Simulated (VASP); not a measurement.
# MnPt (P4/mmm) in VASP: settings compared, part 2 of 2

VASP 6.6.1. The steps go on from the part before.

## (4) Relaxation of cell and atoms, PBE+rVV10, collinear spin, ferromagnetic start

INCAR reads:

```
PREC = Accurate ; ENCUT = 600
EDIFF = 1E-6 ; ISMEAR = -1
SIGMA = 0.05 ; LREAL = F
LASPH = T ; NELM = 120
ALGO = Fast ; ISIF = 3
LWAVE = F ; LCHARG = F
ISPIN = 2 ; MAGMOM = 0 4
LORBIT = 11 ; LMAXMIX = 4
GGA = PE ; LUSE_VDW = T
IVDW_NL = 2 ; BPARAM = 10.0
CPARAM = 0.0093 ; IBRION = 2
NSW = 60 ; EDIFFG = -0.005
```

KPOINTS reads:

```
Automatic mesh
0
Gamma
  9 9 7
```

POSCAR reads:

```
MnPt
1.0
    2.8300000000      0.0000000000      0.0000000000
    0.0000000000      2.8300000000      0.0000000000
    0.0000000000      0.0000000000      3.6600000000
Pt Mn
1 1
Direct
    0.5000000000      0.5000000000      0.5000000000
    0.0000000000      0.0000000000      0.0000000000
```

On the command line:

```sh
cat potpaw_PBE.64/Pt/POTCAR potpaw_PBE.64/Mn_pv/POTCAR > POTCAR
mpirun -np 1 vasp_std > vasp.out
```

Hardware: 1 thread of Intel Xeon Platinum 8375C at 2.90GHz (Ice Lake), shared host.

Results (log left out):

```
Free energy                                           : -15.1339 eV
Relaxed volume                                        : 14.96 Å³/atom
Relaxed cell                                          : a = 2.945 Å, b = 2.945 Å, c = 3.450 Å, α = 90.00°, β = 90.00°, γ = 90.00°
Space group after relaxing (to 0.05 Å)                : P4/mmm (No. 123)
Energy gained by relaxing                             : 20.4 meV/atom
Ionic steps                                           : 11
Pressure after relaxing                               : 0.0 GPa
Band gap on the k mesh                                : none (metal or under the smearing width)
Net moment                                            : 4.43 μB per cell
Site moments                                          : Pt +0.40; Mn +3.87 μB
Valence electrons inside the program's atomic spheres : Pt 9.33; Mn 11.50
```

Step by step:
```tsv
step	energy change (eV)	largest force (eV/Å)	pressure (GPa)	volume (Å³)
1	0.0000	0.0000	2.11	29.31
2	-0.0120	0.0000	-1.83	30.13
3	-0.0122	0.0000	-2.33	30.23
4	-0.0210	0.0000	-2.23	30.26
5	-0.0371	0.0000	-2.45	30.34
6	-0.0401	0.0000	0.94	29.75
7	-0.0405	0.0000	0.08	29.91
8	-0.0405	0.0000	-0.08	29.92
9	-0.0407	0.0000	-0.02	29.92
10	-0.0409	0.0000	0.00	29.92
11	-0.0409	0.0000	0.03	29.92
```

Final structure:
```
Pt Mn
1.0
     2.94484    0.00000    0.00000
     0.00000    2.94484    0.00000
     0.00000    0.00000    3.45019
Pt Mn
1 1
Direct
  0.50000 0.50000 0.50000
  0.00000 0.00000 0.00000
```

Levels at points of the mesh, in eV from the Fermi level:
Spin up:
```tsv
k point	band 11	band 12	band 13	band 14	band 15	band 16	band 17
(0.00, 0.00, 0.00)	-1.37	-0.58	-0.32	-0.32	4.28	9.03	9.03
```
Spin down:
```csv
k point,band 5,band 6,band 7,band 8,band 9,band 10,band 11,band 12,band 13,band 14
"(0.00, 0.00, 0.00)",-5.16,-5.14,-2.41,-2.41,-1.57,0.88,1.75,2.41,2.54,2.54
```

Caveat: pairwise dispersion overbinds metals, which lowers pressure and volume. Spin-orbit coupling is left out, which matters for the levels of Pt.

## (5) Relaxation of cell and atoms, PBE+TS, collinear spin, ferromagnetic start

INCAR reads:

```
  ALGO = Fast
  EDIFF = 1E-6
  EDIFFG = -0.01
  ENCUT = 600
  GGA = PE
  IBRION = 2
  ISIF = 3
  ISMEAR = -1
  ISPIN = 2
  IVDW = 2
  LASPH = T
  LCHARG = F
  LMAXMIX = 4
  LORBIT = 11
  LREAL = F
  LWAVE = F
  MAGMOM = 0 4
  NELM = 150
  NSW = 60
  PREC = Accurate
  SIGMA = 0.05
```

KPOINTS reads:

```
k-points
0
Gamma
  9 9 7
```

POSCAR is that of step 4.

On the command line:

```sh
cat potpaw_PBE.64/Pt/POTCAR potpaw_PBE.64/Mn_pv/POTCAR > POTCAR
mpirun -np 1 vasp_std > vasp.out
```

It converged, with:

```
Free energy                                           : -17.1515 eV
Relaxed volume                                        : 14.26 Å³/atom
Relaxed cell                                          : a = 2.897 Å, b = 2.897 Å, c = 3.399 Å, α = 90.00°, β = 90.00°, γ = 90.00°
Space group after relaxing (to 0.05 Å)                : P4/mmm (No. 123)
Energy gained by relaxing                             : 23.6 meV/atom
Ionic steps                                           : 12
Pressure after relaxing                               : 0.0 GPa
Band gap on the k mesh                                : none (metal or under the smearing width)
Net moment                                            : 4.35 μB per cell
Site moments                                          : Pt +0.42; Mn +3.78 μB
Valence electrons inside the program's atomic spheres : Pt 9.43; Mn 11.57
Hirshfeld charges                                     : Pt -0.09; Mn +0.09 e
Dispersion energy per atom                            : -0.716 eV
```

Step by step:
```csv
step,energy change (eV),largest force (eV/Å),pressure (GPa),volume (Å³)
1,0.0000,0.0000,-5.81,29.31
2,0.0053,0.0000,8.39,27.11
3,-0.0228,0.0000,0.17,28.25
4,-0.0228,0.0000,0.58,28.20
5,-0.0270,0.0000,0.52,28.27
6,-0.0414,0.0000,0.07,28.45
7,-0.0377,0.0000,-1.31,28.75
8,-0.0471,0.0000,-0.46,28.59
9,-0.0471,0.0000,-0.54,28.60
10,-0.0449,0.0000,1.84,28.25
11,-0.0472,0.0000,-0.18,28.55
12,-0.0472,0.0000,-0.05,28.52
```

Final structure:
```
Pt Mn
1.0
     2.89697    0.00000    0.00000
     0.00000    2.89697    0.00000
     0.00000    0.00000    3.39888
Pt Mn
1 1
Direct
  0.50000 0.50000 0.50000
  0.00000 0.00000 0.00000
```

Levels at points of the mesh, in eV from the Fermi level:
Spin up:
```csv
k point,band 10,band 11,band 12,band 13,band 14,band 15,band 16,band 17
"(0.00, 0.00, 0.00)",-2.37,-1.37,-0.55,-0.26,-0.26,4.36,9.29,9.29
```
Spin down:
| k point | band 6 | band 7 | band 8 | band 9 | band 10 | band 11 | band 12 | band 13 |
| --- | --- | --- | --- | --- | --- | --- | --- | --- |
| (0.00, 0.00, 0.00) | -5.56 | -2.62 | -2.62 | -1.70 | 0.75 | 1.71 | 2.41 | 2.54 |

Caveat: atom-pairwise D2, TS and ULG terms overbind metals; pairwise dispersion overbinds metals, which lowers pressure and volume. The run has no spin-orbit coupling, so splittings on Pt are missing.

## (6) Relaxation of cell and atoms, PBEsol+D3, collinear spin, ferromagnetic start

INCAR reads:

```
PREC = Accurate
ENCUT = 600
EDIFF = 1E-6
ISMEAR = -1
SIGMA = 0.05
LREAL = False
LASPH = True
NELM = 100
ALGO = Normal
ISIF = 3
LWAVE = False
LCHARG = False
ISPIN = 2
MAGMOM = 0 4
LORBIT = 11
LMAXMIX = 4
GGA = PS
IVDW = 11
IBRION = 2
NSW = 40
EDIFFG = -0.02
```

KPOINTS reads:

```
Automatic mesh
0
Gamma
  9 9 7
```

POSCAR is that of step 5.

Potentials or basis: VASP PAW PBE potentials, release 64 (Pt, Mn_pv).

On the command line:

```sh
cat potpaw_PBE.64/Pt/POTCAR potpaw_PBE.64/Mn_pv/POTCAR > POTCAR
mpirun -np 1 vasp_std > vasp.out
```

Hardware: 1 thread of Intel Xeon Platinum 8375C at 2.90GHz (Ice Lake), shared host.

The run converged. Its results:

```
Free energy                                           : -17.9958 eV
Relaxed volume                                        : 13.88 Å³/atom
Relaxed cell                                          : a = 2.788 Å, b = 2.788 Å, c = 3.572 Å, α = 90.00°, β = 90.00°, γ = 90.00°
Space group after relaxing (to 0.05 Å)                : P4/mmm (No. 123)
Energy gained by relaxing                             : 23.5 meV/atom
Ionic steps                                           : 8
Pressure after relaxing                               : 0.0 GPa
Band gap on the k mesh                                : none (metal or under the smearing width)
Net moment                                            : 3.97 μB per cell
Site moments                                          : Pt +0.31; Mn +3.53 μB
Valence electrons inside the program's atomic spheres : Pt 9.47; Mn 11.61
Dispersion energy per atom                            : -0.446 eV
```

Stress tensor (GPa, compression positive):
```
 0.05  0.00  0.00
 0.00  0.05  0.00
 0.00  0.00 -0.16
```

The path:
```
step  energy change (eV)  largest force (eV/Å)  pressure (GPa)  volume (Å³)
   1              0.0000                0.0000           -8.84        29.31
   2              0.0195                0.0000           12.04        26.01
   3             -0.0469                0.0000           -0.22        27.78
   4             -0.0469                0.0000           -0.07        27.74
   5             -0.0469                0.0000            0.25        27.71
   6             -0.0470                0.0000           -0.28        27.79
   7             -0.0470                0.0000           -0.17        27.76
   8             -0.0470                0.0000           -0.02        27.76
```

Final structure:
```
CELL_PARAMETERS angstrom
2.78760 0.00000 0.00000
0.00000 2.78760 0.00000
0.00000 0.00000 3.57183
ATOMIC_POSITIONS crystal
Pt 0.50000 0.50000 0.50000
Mn 0.00000 0.00000 0.00000
```

Levels at points of the mesh, in eV from the Fermi level:
Spin up:
```csv
k point,band 12,band 13,band 14,band 15,band 16,band 17
"(0.00, 0.00, 0.00)",-0.36,0.03,0.03,3.07,10.62,10.62
```
Spin down:
```tsv
k point	band 7	band 8	band 9	band 10	band 11	band 12
(0.00, 0.00, 0.00)	-2.56	-2.56	-1.20	0.28	1.59	2.50
```

Caveat: the PAW data sets were made with another functional, which shifts forces and pressure a little; pairwise dispersion overbinds metals, which lowers pressure and volume.

## (7) Relaxation of cell and atoms, PBEsol+D3(BJ), collinear spin, ferromagnetic start

INCAR reads:

```
ALGO = Normal
EDIFF = 1E-6
EDIFFG = -0.005
ENCUT = 600
GGA = PS
IBRION = 2
ISIF = 3
ISMEAR = -1
ISPIN = 2
IVDW = 12
LASPH = True
LCHARG = False
LMAXMIX = 4
LORBIT = 11
LREAL = False
LWAVE = False
MAGMOM = 0 4
NELM = 100
NSW = 60
PREC = Accurate
SIGMA = 0.05
```

KPOINTS reads:

```
k-points
0
Gamma
  9 9 7
```

POSCAR is that of step 6.

On the command line:

```sh
cat potpaw_PBE.64/Pt/POTCAR potpaw_PBE.64/Mn_pv/POTCAR > POTCAR
mpirun -np 1 vasp_std > vasp.out
```

Results (log left out):

```yaml
Free_energy: -18.1319 eV
Relaxed_volume: 14.01 Å³/atom
Relaxed_cell: a = 2.863 Å, b = 2.863 Å, c = 3.419 Å, α = 90.00°, β = 90.00°, γ = 90.00°
Space_group_after_relaxing_to_0.05_Å: P4/mmm (No. 123)
Energy_gained_by_relaxing: 30.5 meV/atom
Ionic_steps: 22
Pressure_after_relaxing: 0.0 GPa
Band_gap_on_the_k_mesh: none (metal or under the smearing width)
Net_moment: 4.25 μB per cell
Site_moments: Pt +0.41; Mn +3.69 μB
Valence_electrons_inside_the_program's_atomic_spheres: Pt 9.45; Mn 11.60
Dispersion_energy_per_atom: -0.505 eV
```

The path:
```
step  energy change (eV)  largest force (eV/Å)  pressure (GPa)  volume (Å³)
   1              0.0000                0.0000           -9.45        29.31
   2              0.0296                0.0000           13.62        25.79
   3             -0.0530                0.0000           -0.18        27.73
   4             -0.0530                0.0000            0.03        27.68
   5             -0.0530                0.0000            0.32        27.65
   6             -0.0537                0.0000            0.26        27.67
   7             -0.0545                0.0000            0.14        27.73
   8             -0.0573                0.0000            0.66        27.84
   9             -0.0586                0.0000            0.39        28.01
  10             -0.0608                0.0000            0.56        27.93
  11             -0.0608                0.0000            0.57        27.95
  12             -0.0523                0.0000           -4.06        28.67
  13             -0.0609                0.0000           -0.05        28.02
  14             -0.0609                0.0000            0.10        28.01
  15             -0.0609                0.0000            0.13        28.02
  16             -0.0609                0.0000           -0.01        28.02
  17             -0.0609                0.0000           -0.01        28.02
  18             -0.0610                0.0000           -0.06        28.03
  19             -0.0610                0.0000           -0.09        28.03
  20             -0.0610                0.0000           -0.07        28.03
  21             -0.0610                0.0000            0.34        27.96
  22             -0.0610                0.0000            0.00        28.02
```

Final structure:
```cif
data_structure
_symmetry_space_group_name_H-M 'P 1'
_symmetry_Int_Tables_number 1
_cell_length_a 2.8628
_cell_length_b 2.8628
_cell_length_c 3.4185
_cell_angle_alpha 90.000
_cell_angle_beta 90.000
_cell_angle_gamma 90.000
_cell_volume 28.02
loop_
_atom_site_label
_atom_site_type_symbol
_atom_site_fract_x
_atom_site_fract_y
_atom_site_fract_z
_atom_site_occupancy
Pt1 Pt 0.50000 0.50000 0.50000 1
Mn1 Mn 0.00000 0.00000 0.00000 1
```

Levels at points of the mesh, in eV from the Fermi level:
Spin up:
```
           k point  band 10  band 11  band 12  band 13  band 14  band 15  band 16  band 17
(0.00, 0.00, 0.00)    -2.39    -1.29    -0.47    -0.14    -0.14     4.07     9.56     9.56
```
Spin down:
| k point | band 7 | band 8 | band 9 | band 10 | band 11 | band 12 |
| --- | --- | --- | --- | --- | --- | --- |
| (0.00, 0.00, 0.00) | -2.67 | -2.67 | -1.62 | 0.61 | 1.68 | 2.44 |

Caveat: the PAW data sets were made with another functional, which shifts forces and pressure a little; pairwise dispersion overbinds metals, which lowers pressure and volume. The run has no spin-orbit coupling, so splittings on Pt are missing.

## (8) The runs side by side

| level | gap on the mesh (eV) | pressure (GPa) | moment (μB) | relaxed volume (Å³/atom) |
| --- | --- | --- | --- | --- |
| PBE+D3(BJ) | none | 0.0 | 4.41 | 14.68 |
| PBE+D4 | none | 0.0 | 4.42 | 14.73 |
| PBE+rVV10 | none | 0.0 | 4.43 | 14.96 |
| PBE+TS | none | 0.0 | 4.35 | 14.26 |
| PBEsol+D3 | none | 0.0 | 3.97 | 13.88 |
| PBEsol+D3(BJ) | none | 0.0 | 4.25 | 14.01 |

Alike in all rows: task relaxation of cell and atoms; potentials or basis VASP PAW PBE potentials, release 64 (Pt, Mn_pv); spin collinear, ferromagnetic start; cell relaxed; k mesh 9 × 9 × 7; cutoff (eV) 600; smearing fermi-dirac 0.05 eV.

Caveats: pairwise dispersion overbinds metals, which lowers pressure and volume; the PAW data sets were made with another functional, which shifts forces and pressure a little (some runs); atom-pairwise D2, TS and ULG terms overbind metals (some runs).

Total energies depend on the potentials used, so only differences within one code and one set of settings carry meaning.
